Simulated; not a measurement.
# Calculated coordination and ¹⁷O quadrupole coupling for WO3

Cell: an entry of the Crystallography Open Database (COD), its atoms then relaxed with PBE in this cell.

Space group P4/ncc:1 (No. 130); a = 5.2885, c = 7.8626 Å.

```
site  Wyckoff  site symmetry       x       y       z
   W       4c            4..  0.5000  0.0000  0.2818
  O5       8f            ..2  0.2117  0.7883  0.2500
 O13       4c            4..  0.5000  0.0000  0.0056
```

One atom of each set is listed.

Level of theory: DFT, PBE, plane waves and PAW, scalar-relativistic, 420 eV cutoff, Γ-centred 5×5×3 k-points, Fermi–Dirac smearing 0.02 eV.

Q(¹⁷O) = -25.58 mb.

Q: Rank these O sites by |C_Q|, smallest first.
A. O13: 2 W at 1.76–2.17 Å, angle 180°
B. O5: 2 W at 1.91 Å, angle 163°

A: A (1.10 MHz, η = 0.00), B (2.86 MHz, η = 0.43).

An axis of threefold or higher order runs through O13, so V_zz lies along it and η is zero.

Without spin–orbit coupling the gradients at and beside W can be off by some per cent, at some sites by more.

Time and hardware: the run behind this (16 atoms in its input) took 32 s on 4 threads of Intel Xeon Platinum 8259CL (Skylake/Cascade Lake), with a peak memory of 0.87 GiB. The host was shared, so the time is rough. The program was a development build.
